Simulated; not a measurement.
# MnAu (P4/mmm): settings compared

The runs below take MnAu through relaxation of cell and atoms, with B3LYP, HSE06.

Everything below comes from runs of the program. Logs are shortened: lines on timing, memory, paths and dates and some standing lists are left out, and cuts for length are marked.

## (1) The crystal as given

The structure is tetragonal, space group P4/mmm (No. 123). Conventional cell: a = 3.189 Å, b = 3.189 Å, c = 3.310 Å, α = 90.00°, β = 90.00°, γ = 90.00°. Au (site symmetry 4/mmm) is surrounded by 8 Mn at 2.80 Å and 4 Au at 3.19 Å. Mn (site symmetry 4/mmm) is surrounded by 8 Au at 2.80 Å and 4 Mn at 3.19 Å.

The cell comes from a database or a generator and needn't be the stable form of this composition.

## (2) Relaxation of cell and atoms, B3LYP, collinear spin, ferromagnetic start

The input, input:

```
crystal:
  lattice:
    - [3.188725, 0.0, 0.0]
    - [0.0, 3.188725, 0.0]
    - [0.0, 0.0, 3.309863]
  atoms:
    - { symbol: Au, position: [0.0, 0.0, 0.0] }
    - { symbol: Mn, position: [0.5, 0.5, 0.5], spin: 4.0 }
hamiltonian:
  xc: b3lyp
  pseudopotentials: { kind: paw }
magnetization:
  spin_polarized: true
kpoints:
  mp_grid: { grid: [4, 4, 4] }
scf:
  occupations: { method: fermi_dirac, width: 0.05 }
output:
  forces: true
  stress: true
  eigenvalues: true
relax:
  f_tol: 0.01
  max_steps: 40
  cell: { stress_tol: 0.05 }
```

Potentials or basis: built-in PAW.

Standard output:

```text
GPUs: using 1 of 1 available (devices: 1).
Engine: dft, x86_64-unknown-linux-gnu
Pseudopotentials: kind: paw
Pseudopotential: Au, paw, valence charge 19, recommended cutoff 420 eV (normal), Au.paw
Pseudopotential: Mn, paw, valence charge 15, recommended cutoff 420 eV (normal), Mn.paw
Functional definition: B3LYP
  parameter a0 = 0.2
  parameter ax = 0.72
  parameter ac = 0.81
  exchange = (1 - a0 - ax)*slater_x + ax*b88_x + a0*exact_x
  correlation = (1 - ac)*vwn_rpa_c + ac*lyp_c
device memory: the entry about to start is reckoned to put 0.9 GiB on a device that reports 55.8 GiB free (of which the cap on the GPU budget leaves the run 18.0 GiB)
GPU FFT provider: cuFFT
GPU libraries: cuBLAS 13.8.2, cuFFT 12.4.0, cuSOLVER 12.3.4
Crystal: 2 atoms, lattice volume = 33.655 Å³
Basis set: ecut = 420 eV, 675 PW (Γ), exchange–correlation on 48×48×48 points (8 copies of the dense FFT grid, shifted against one another)
Bands: 23, of which v1, the nominal top of the filled ones, is band 17 counted from 1 (16 counted from 0)
Symmetry: 16 space group operations
Space group: P4/mmm (ITA 123), of the structure as read, at distance tolerance 3.2e-5 Å
Magnetic group: BNS 123.339 (UNI 999), of the structure as read, at distance tolerance 3.2e-5 Å
k-points: 18 of 64
Non-local potential: Au, projectors of the file, l = 0: 3, l = 1: 2, l = 2: 2, l = 3: 1
Non-local potential: Mn, projectors of the file, l = 0: 3, l = 1: 2, l = 2: 3, l = 3: 1
PAW form: soft (Blöchl's): semilocal exchange-correlation on the pseudo side does not see the compensation charge
PAW frozen core: Au, regenerated for the run's functional, and the local potential with it (the file was generated under x = pbe(κ = 0.804, μ = 0.2195149727645171), c = pbe(β = 0.06672455060314922))
PAW frozen core: Mn, regenerated for the run's functional, and the local potential with it (the file was generated under x = pbe(κ = 0.804, μ = 0.2195149727645171), c = pbe(β = 0.06672455060314922))
PAW one-centre angular grid: Au, 590 points (default); XC on 64 Gauss nodes
PAW one-centre angular grid: Mn, 590 points (default); XC on 64 Gauss nodes
Initial density: superposition of atomic densities (chi_scale 0.1, normalization cell, long waves kept (reshape's long-wave potential 0.00 eV rms))
Starting moments: Σ|m| = 4 μB on 1 of 2 sites
Initial wavefunctions: pseudopotential atomic-orbital guess
GPU buffer pool allocated for 13824 grid points (all kernels)
GPU transforms: local potential and band sums: pruned to the plane-wave sphere, on 24×24×24
Functional: x = 0.1 slater + 0.9 b88, c = 0.19 vwn_rpa + 0.81 lyp, warm-up for x = 0.08 slater + 0.72 b88 + 0.2 exact, c = 0.19 vwn_rpa + 0.81 lyp
SCF iter   1: F=—  HF=-17089.435001 eV  |F-HF|=—  |Δ(HF+E_count)|=         —  Δρ=5.85e-1 (↑2.24e-1 ↓5.85e-1)  dr2=2.83e2  dr2_m=1.41e1  M=1.079 μB ∫|m|=1.090 μB  β_m=0.30  ethr=1.00e-1  ⟨swp⟩=5.6  Hψ=2320  notcnv=0
preconditioner: auto → none  [metal: Δε(μ)=0.006 eV  Ē_g=9.042 eV  σ=0.050 eV  W_gap=0.03  n_scr=6 (ndim 8)  ℏωp=27.2 eV  f_vac=0.000  D(μ)=4.29/eV (n_scr^D=80)  sad-step TF]
SCF iter   2: F=—  HF=-17071.469523 eV  |F-HF|=—  |Δ(HF+E_count)|=    1.80e1  Δρ=1.93e-1 (↑1.93e-1 ↓1.20e-1)  dr2=2.37e1  dr2_m=4.94e-1  M=2.613 μB ∫|m|=2.665 μB  β_m=0.30  ethr=1.00e-1  ⟨swp⟩=4.2  Hψ=2206  notcnv=0  defer=4
iter 3 solved again at ethr=5.96e-3 eV; its pass at ethr=6.96e-2 eV (dr2=2.02e0 eV) is discarded
SCF iter   3: F=—  HF=-17068.024484 eV  |F-HF|=—  |Δ(HF+E_count)|=    3.45e0  Δρ=9.50e-2 (↑3.99e-2 ↓9.50e-2)  dr2=1.98e0  dr2_m=1.03e0  M=3.846 μB ∫|m|=3.870 μB  β_m=1.00  ethr=5.96e-3  ⟨swp⟩=2.6  Hψ=3518  notcnv=0  defer=4
SCF iter   4: F=—  HF=-17067.792537 eV  |F-HF|=—  |Δ(HF+E_count)|=   2.32e-1  Δρ=3.20e-2 (↑1.33e-2 ↓3.20e-2)  dr2=4.54e-1  dr2_m=5.92e-2  M=3.975 μB ∫|m|=4.052 μB  β_m=1.00  ethr=5.83e-3  ⟨swp⟩=3.1  Hψ=1816  notcnv=0  defer=1
SCF iter   5: F=—  HF=-17067.950865 eV  |F-HF|=—  |Δ(HF+E_count)|=   1.58e-1  Δρ=8.78e-3 (↑3.68e-3 ↓8.78e-3)  dr2=1.82e-2  dr2_m=9.30e-3  M=3.989 μB ∫|m|=4.092 μB  β_m=0.30  ethr=1.34e-3  ⟨swp⟩=3.4  Hψ=1998  notcnv=0  defer=5
Mixer restart at iter 5: flushing history
spin-set hold released at iteration 5 (site moments contracting): the magnetisation degrees of freedom join the quasi-Newton model from the next iteration; the mixer history was flushed
SCF iter   6: F=—  HF=-17068.119526 eV  |F-HF|=—  |Δ(HF+E_count)|=   1.69e-1  Δρ=7.63e-3 (↑7.63e-3 ↓5.77e-3)  dr2=3.07e-3  dr2_m=1.28e-2  M=4.004 μB ∫|m|=4.111 μB  β_m=0.65  ethr=5.34e-5  ⟨swp⟩=3.9  Hψ=2152  notcnv=0  defer=7
SCF iter   7: F=—  HF=-17068.463513 eV  |F-HF|=—  |Δ(HF+E_count)|=   3.44e-1  Δρ=2.97e-2 (↑2.00e-2 ↓2.97e-2)  dr2=9.20e-1  dr2_m=1.23e-2  M=4.223 μB ∫|m|=4.300 μB  β_m=0.35  ethr=9.02e-6  ⟨swp⟩=5.4  Hψ=3335  notcnv=0  defer=4  recentre
SCF iter   8: F=—  HF=-17068.299123 eV  |F-HF|=—  |Δ(HF+E_count)|=   1.64e-1  Δρ=6.67e-3 (↑6.19e-3 ↓6.67e-3)  dr2=3.38e-4  dr2_m=1.27e-2  M=4.132 μB ∫|m|=4.234 μB  β_m=0.72  ethr=9.02e-6  ⟨swp⟩=5.1  Hψ=3216  notcnv=0  defer=1
SCF iter   9: F=—  HF=-17068.307778 eV  |F-HF|=—  |Δ(HF+E_count)|=   8.65e-3  Δρ=5.14e-3 (↑2.33e-3 ↓5.14e-3)  dr2=1.78e-2  dr2_m=7.36e-4  M=4.234 μB ∫|m|=4.328 μB  β_m=0.63  ethr=9.94e-7  ⟨swp⟩=4.5  Hψ=2914  notcnv=0
[... 316 lines left out ...]
preconditioner: auto → none  [insulator: Δε(μ)=0.412 eV  Ē_g=11.121 eV  σ=0.050 eV  W_gap=0.75  n_scr=18 (ndim 8)  ℏωp=26.4 eV  f_vac=0.000  D(μ)=0.47/eV (n_scr^D=0)]
SCF iter   2: F=—  HF=-17069.110398 eV  |F-HF|=—  |Δ(HF+E_count)|=   1.60e-8  Δρ=1.33e-6 (↑1.18e-6 ↓1.33e-6)  dr2=2.29e-10  dr2_m=2.30e-11  M=4.531 μB ∫|m|=4.737 μB  β_m=0.65  ethr=8.80e-12  ⟨swp⟩=3.7  Hψ=1824  notcnv=0
SCF iter   3: F=—  HF=-17069.110398 eV  |F-HF|=—  |Δ(HF+E_count)|=   1.44e-8  Δρ=3.38e-7 (↑3.10e-7 ↓3.38e-7)  dr2=5.89e-11  dr2_m=5.37e-12  M=4.531 μB ∫|m|=4.737 μB  β_m=0.70  ethr=1.04e-12 (applied; sched 1.00e-12)  ⟨swp⟩=3.0  Hψ=1577  notcnv=0
SCF iter   4: F=-17069.110398 eV  HF=-17069.110398 eV  |F-HF|=1.09e-11  |Δ(HF+E_count)|=  6.69e-10  Δρ=4.28e-8 (↑4.28e-8 ↓3.43e-8)  dr2=1.60e-11  dr2_m=8.70e-14  M=4.531 μB ∫|m|=4.737 μB  ethr=1.00e-12  ⟨swp⟩=2.0  Hψ=1445  notcnv=0
SCF 19 converged in 4 iterations: F = -17069.110398 eV  dr2 = 1.60e-11
  Residual-converged pass: ⟨swp⟩=4.0  Hψ=2317  notcnv=0  max |occ|·‖R‖ = 9.9e-9 eV (tolerance 1.0e-8 eV)  dr2=1.58e-11  dr2_m=1.00e-13  dr2_onsite=2.34e-13  max |Δocc| = 2.2e-16
hybrid outer 2: dexx = +5.235e-10 eV, tail = 4.61e-11 eV, Δε = 1.73e-4 eV (about 5.77e-6 eV left of the loop's levels)
this state was not tested for a lower state beside it, because the functional holds exact exchange (a hybrid, or Hartree-Fock), whose exchange loop this test does not read (fock_operator); the stability check (scf.self_checks: high) cannot read this state: a pseudopotential is PAW: the check reads norm-conserving sets alone
relax step   5: F+E_penalty+E_count = -17069.11039830 eV  Δ(F+E_penalty+E_count) = -1.260e-3 eV  max|allowed force component| = 3.929e-24 eV/Å  Δτ_max = 0.0000 Å  P = -0.041 GPa  Ω = 35.577 Å³  stress off target by 4.97e-2 GPa  SCF on the basis re-selected at this cell (its energy is not comparable with the rows above)  (13 SCF iters)
basis re-selected at this cell: Δ(F+E_penalty+E_count) = -1.260e-3 eV, ΔP = -0.027 GPa vs the last step (what re-selecting the basis moved, of the pressure what is left beyond the Pulay correction that the steps carried, after the strain that the cell walked since its last selection, with what the two solves' SCF thresholds leave and, on support functions, any second-order correction that the steps lacked; it is no measure of the basis error at this ecutwfc). This SCF's stress stands 4.97e-2 GPa from its target on what of the cell is left free (relax.cell.stress_tol is 5.00e-2 GPa) and its largest allowed force component is 3.93e-24 eV/Å (relax.f_tol is 1.00e-2 eV/Å): within both
hybrid SCF converged: 2 outer / 13 inner (+0 warm-up), last move |dexx| = 5.23e-10 eV, tail = 4.61e-11 eV
Magnetization: 4.5313 μB (19.2656 up, 14.7344 down)
Absolute magnetization: 4.7386 μB (∫|ρ↑−ρ↓|, with the PAW one-centre terms)
Spin contamination: 0.1529 ħ² per cell (⟨S²⟩ above its minimum at these occupations)
Per-site moments (μB) at R_I (Å): [(0.07733668470637188, 1.1749345962849644), (4.401869512704699, 1.1749345962849644)]
Free energy (F): -17069.110398 eV
Frozen-core exchange: fock
Harris-Foulkes:  -17069.110398 eV  (|F-HF|=1.09e-11)
Internal energy: -17069.106861 eV  (E = F + TS)
E sigma→0 (E₀):  -17069.108630 eV
Entropy (-TS):   -0.003538 eV (-1.769 meV/atom)
Fermi energy:    16.098059 eV
--- Per-component energies (eV) ---
  E_band       = -603.955831
  E_kinetic    = 903.199111
  E_local      = -3900.176332  (includes V_loc(G=0)·N_el)
  E_nonlocal   = 323.508148
  E_hartree    = 1618.958353
  E_xc         = -276.107000
  E_vxc        = -337.800906  (∫ρ·V_xc dr)
  E_exx        = -121.018596  (= α·E_x^exact, valence–valence)
  E_paw        = -10975.596804  (= ΣΔE_a)
  E_vpaw       = -588.566687  (= ΣTr[D̂ρ^β])
  E_aug_tail   = 0.001334  (compensation charges beyond the density's cutoff)
  E_ewald      = -4640.366814
  E_core_change = -1.508262  (= ΣΔE_core)
  E_smearing   = -0.003538  (= −TS)
  E_closure    = -0.000000  (closes the sum)
  Σ components = -17069.110398   (vs F -17069.110398, Δ=0.00e0)
--- Forces (eV/Å), atoms counted from 1 ---
  atom   1  Au     0.00000000     0.00000000     0.00000000
  atom   2  Mn    -0.00000000     0.00000000     0.00000000
  max |Σ_I F_I| component: 5.38e-24 eV/Å
--- Stress (GPa, compression-positive) ---
       -0.049719      -0.000000      -0.000000
       -0.000000      -0.049719      -0.000000
       -0.000000      -0.000000      -0.022324
  P = ⅓ Tr σ = -0.0406 GPa (-0.406 kbar)
--- Band table (eV; the first three rows and the last of 36) ---
  k-point 0 ↑: bands = ["-93.7495", "-70.7576", "-44.1204", "-44.1204", "-44.1170", "-38.4806", "-38.4752", "-38.4752", "6.2498", "8.7100", "8.7118", "10.3480", "10.3480", "10.3716", "11.6079", "11.6271", "12.5243", "12.5425", "12.5425", "22.7314", "22.9083", "22.9083", "27.5984"]
  k-point 1 ↑: bands = ["-93.7497", "-70.7573", "-44.1297", "-44.1194", "-44.1194", "-38.4901", "-38.4752", "-38.4752", "7.2869", "9.0815", "9.2248", "10.3869", "10.3869", "10.6649", "11.2053", "11.7789", "11.8508", "11.8508", "12.1872", "18.2159", "24.8027", "24.8027", "28.6053"]
  k-point 2 ↑: bands = ["-93.7494", "-70.7567", "-44.1396", "-44.1182", "-44.1182", "-38.4987", "-38.4751", "-38.4751", "8.7892", "9.7423", "10.0321", "10.5097", "10.5751", "10.5751", "11.0968", "11.0968", "11.3473", "11.4608", "12.9893", "13.0266", "28.5419", "28.5419", "28.8762"]
  k-point 17 ↓: bands = ["-93.6421", "-65.1874", "-44.0033", "-44.0033", "-43.9890", "-32.6218", "-32.6074", "-32.6074", "9.5775", "9.6118", "9.6118", "12.1382", "12.1495", "15.0957", "15.0957", "15.1122", "19.4369", "19.9995", "20.0240", "23.3024", "24.1420", "24.1420", "24.2140"]
--- Relaxed structure (4 steps of the walk, 4 accepted, 1 SCFs on fresh bases) ---
  F+E_penalty+E_count = -17069.11039830 eV   max|allowed force component| = 3.929e-24 eV/Å   (the final SCF, on the basis selected at the relaxed cell)
  cell:  # Å, volume = 35.5768 Å³
    - [3.282514263208157, 8.559637031438851e-34, 0.0]
    - [8.559637031438851e-34, 3.282514263208157, 0.0]
    - [0.0, 0.0, 3.301825394018824]
  atoms:
    - { symbol: Au, position: [6.039811976220076e-35, 0.0, 0.0] }
    - { symbol: Mn, position: [0.5, 0.5, 0.5000000000000001] }
```

Run time: 3.8 min. Hardware: 1 × NVIDIA H100 80GB HBM3 with 2 threads of AMD EPYC 7R13 (Zen 3), shared host; peak memory 1.6 GiB.

Results:

| Property | Result |
| --- | --- |
| Free energy | -17069.1104 eV |
| Relaxed volume | 17.79 Å³/atom |
| Relaxed cell | a = 3.283 Å, b = 3.283 Å, c = 3.302 Å, α = 90.00°, β = 90.00°, γ = 90.00° |
| Space group after relaxing (to 0.05 Å) | Pm-3m (No. 221) |
| Energy gained by relaxing | 23.6 meV/atom |
| Ionic steps | 5 |
| Pressure after relaxing | 0.0 GPa |
| Band gap on the k mesh | none (metal or under the smearing width) |
| Net moment | 4.53 μB per cell |
| Absolute moment | 4.74 μB per cell |
| Site moments | Au +0.08; Mn +4.40 μB |

Step by step:
```
step  energy change (eV)  largest force (eV/Å)  volume (Å³)
   1              0.0000                0.0000        33.65
   2             -0.0257                0.0000        37.00
   3             -0.0454                0.0000        35.73
   4             -0.0459                0.0000        35.58
   5             -0.0471                0.0000        35.58
```

Final structure:
```yaml
crystal:
  lattice:
    - [3.28251, 0.00000, 0.00000]
    - [0.00000, 3.28251, 0.00000]
    - [0.00000, 0.00000, 3.30183]
  atoms:
    - { symbol: Au, position: [0.00000, 0.00000, 0.00000] }
    - { symbol: Mn, position: [0.50000, 0.50000, 0.50000] }
```

Caveat: the k mesh is coarse (spacing up to 0.49 Å⁻¹), so the values aren't converged, least of all with exact exchange; the magnetic or orbital state may not be the lowest; the plane-wave basis is chosen anew once the cell has moved, so the energies of steps on either side of that aren't comparable; the PAW data sets come from PBE, with cores solved anew for the run's functional, which leaves a small shift of forces and pressure. Spin-orbit coupling is left out, which matters for the levels of Au.

## (3) Relaxation of cell and atoms, HSE06, collinear spin, ferromagnetic start

Edit input of step 2 so:

```diff
@@ -9,3 +9,3 @@
 hamiltonian:
-  xc: b3lyp
+  xc: hse06
   pseudopotentials: { kind: paw }
@@ -21,2 +21,6 @@
   eigenvalues: true
+  write_density: true
+  write_potential: true
+  elf: true
+  volumetric_format: npy
 relax:
```

Potentials or basis: built-in PAW.

Standard output:

```text
GPUs: using 1 of 1 available (devices: 1).
Engine: dft, x86_64-unknown-linux-gnu
Pseudopotentials: kind: paw
Pseudopotential: Au, paw, valence charge 19, recommended cutoff 420 eV (normal), Au.paw
Pseudopotential: Mn, paw, valence charge 15, recommended cutoff 420 eV (normal), Mn.paw
Functional definition: HSE06
  parameter a = 0.25
  parameter omega = 0.11/bohr
  exchange = pbe_x - a*pbe_x_sr(omega) + a*exact_x_sr(omega)
  correlation = pbe_c
device memory: the entry about to start is reckoned to put 0.9 GiB on a device that reports 47.9 GiB free (of which the cap on the GPU budget leaves the run 18.0 GiB)
[... 359 lines left out ...]
        0.000000       0.000000       0.010526
  P = ⅓ Tr σ = -0.0053 GPa (-0.053 kbar)
--- Band table (eV; the first three rows and the last of 36) ---
  k-point 0 ↑: bands = ["-93.7438", "-71.0937", "-43.9138", "-43.9138", "-43.9137", "-38.4617", "-38.4617", "-38.4616", "6.5427", "9.0904", "9.0906", "10.9338", "10.9351", "10.9351", "12.2692", "12.2704", "13.3015", "13.3015", "13.3021", "23.3652", "23.3652", "23.3735", "28.9678"]
  k-point 1 ↑: bands = ["-93.7436", "-71.0930", "-43.9293", "-43.9121", "-43.9121", "-38.4739", "-38.4615", "-38.4615", "7.6624", "9.5087", "9.6516", "10.9760", "10.9760", "11.2585", "11.8124", "12.4658", "12.5170", "12.5170", "12.9320", "18.7670", "25.4100", "25.4100", "29.5011"]
  k-point 2 ↑: bands = ["-93.7434", "-71.0923", "-43.9435", "-43.9102", "-43.9102", "-38.4857", "-38.4613", "-38.4613", "9.2559", "10.3041", "10.4638", "10.9748", "11.2234", "11.2234", "11.6388", "11.6388", "12.0669", "12.0785", "13.7447", "13.9408", "29.1855", "29.3584", "29.3584"]
  k-point 17 ↓: bands = ["-93.6308", "-65.1170", "-43.7877", "-43.7875", "-43.7875", "-32.0330", "-32.0330", "-32.0328", "10.1261", "10.1261", "10.1272", "12.9570", "12.9580", "16.0770", "16.0770", "16.0770", "20.4001", "21.2228", "21.2237", "24.4486", "24.8900", "24.8918", "24.8918"]
--- Relaxed structure (4 steps of the walk, 4 accepted, 1 SCFs on fresh bases) ---
  F+E_penalty+E_count = -17051.28827429 eV   max|allowed force component| = 3.360e-25 eV/Å   (the final SCF, on the basis selected at the relaxed cell)
  cell:  # Å, volume = 33.9983 Å³
    - [3.239844351325559, -1.1650617070569548e-33, 0.0]
    - [-1.1650617070569548e-33, 3.239844351325559, 0.0]
    - [0.0, 0.0, 3.2389821422613014]
  atoms:
    - { symbol: Au, position: [-3.397394236623792e-35, -7.372817353784271e-39, 0.0] }
    - { symbol: Mn, position: [0.49999999999999994, 0.49999999999999994, 0.49999999999999994] }
```

rho_z.tsv:

```text
# z_ang	rho[e/angstrom^3]	rho_spin[e/angstrom^3]
# format = dft-planar-average/11
# lattice	3.239844351	-0.000000000	0.000000000
# lattice	-0.000000000	3.239844351	0.000000000
# lattice	0.000000000	0.000000000	3.238982142
# sites	2
# site	79	-0.000000000	-0.000000000	0.000000000
# site	25	1.619922176	1.619922176	1.619491071
0.000000	1.669718e0	5.111503e-3
0.134958	1.589841e0	5.253676e-3
0.269915	1.378871e0	6.092161e-3
0.404873	1.097930e0	8.363813e-3
0.539830	8.117827e-1	1.310967e-2
0.674788	5.725509e-1	2.245044e-2
[... 16 lines left out ...]
2.969067	1.378871e0	6.092161e-3
3.104025	1.589841e0	5.253676e-3
```

v_z.tsv:

```text
# z_ang	v_es[eV]	v_tot_up[eV]	v_tot_dn[eV]
# format = dft-planar-average/11
# xc	hse06
# density_cutoff_ev	1680
# datasets	Au=:simpson_from_first_knot:soft:fock:shift=0	Mn=:simpson_from_first_knot:soft:fock:shift=0
# lattice	3.239844351	-0.000000000	0.000000000
# lattice	-0.000000000	3.239844351	0.000000000
# lattice	0.000000000	0.000000000	3.238982142
# sites	2
# site	79	-0.000000000	-0.000000000	0.000000000
# site	25	1.619922176	1.619922176	1.619491071
0.000000	5.900396e0	-5.104339e0	-5.322913e0
0.134958	6.102629e0	-4.834407e0	-5.030359e0
0.269915	6.728090e0	-4.011131e0	-4.172435e0
0.404873	7.803828e0	-2.606995e0	-2.673179e0
0.539830	9.268915e0	-7.093994e-1	-6.051855e-1
0.674788	1.085501e1	1.279020e0	1.515550e0
[... 16 lines left out ...]
2.969067	6.728090e0	-4.011131e0	-4.172435e0
3.104025	6.102629e0	-4.834407e0	-5.030359e0
```

Wall time 4.3 min (1 × NVIDIA H100 80GB HBM3 with 2 threads of AMD EPYC 7R13 (Zen 3), shared host); peak memory 1.6 GiB.

Results:

```yaml
Free_energy: -17051.2883 eV
Relaxed_volume: 17.00 Å³/atom
Relaxed_cell: a = 3.240 Å, b = 3.240 Å, c = 3.239 Å, α = 90.00°, β = 90.00°, γ = 90.00°
Space_group_after_relaxing_to_0.05_Å: Pm-3m (No. 221)
Energy_gained_by_relaxing: 5.9 meV/atom
Ionic_steps: 5
Pressure_after_relaxing: 0.0 GPa
Band_gap_on_the_k_mesh: none (metal or under the smearing width)
Net_moment: 4.53 μB per cell
Absolute_moment: 4.78 μB per cell
Site_moments: Au +0.07; Mn +4.42 μB
```

The path:
| step | energy change (eV) | largest force (eV/Å) | volume (Å³) |
| --- | --- | --- | --- |
| 1 | 0.0000 | 0.0000 | 33.65 |
| 2 | -0.0048 | 0.0000 | 34.36 |
| 3 | -0.0115 | 0.0000 | 34.03 |
| 4 | -0.0115 | 0.0000 | 34.00 |
| 5 | -0.0118 | 0.0000 | 34.00 |

Final structure:
```
Au Mn
1.0
     3.23984    0.00000    0.00000
     0.00000    3.23984    0.00000
     0.00000    0.00000    3.23898
Au Mn
1 1
Direct
  0.00000 0.00000 0.00000
  0.50000 0.50000 0.50000
```

Caveat: the k mesh is coarse (spacing up to 0.49 Å⁻¹), so the values aren't converged, least of all with exact exchange; the magnetic or orbital state may not be the lowest; the plane-wave basis is chosen anew once the cell has moved, so the energies of steps on either side of that aren't comparable; the PAW data sets come from PBE, with cores solved anew for the run's functional, which leaves a small shift of forces and pressure. Spin-orbit coupling is left out, which matters for the levels of Au.
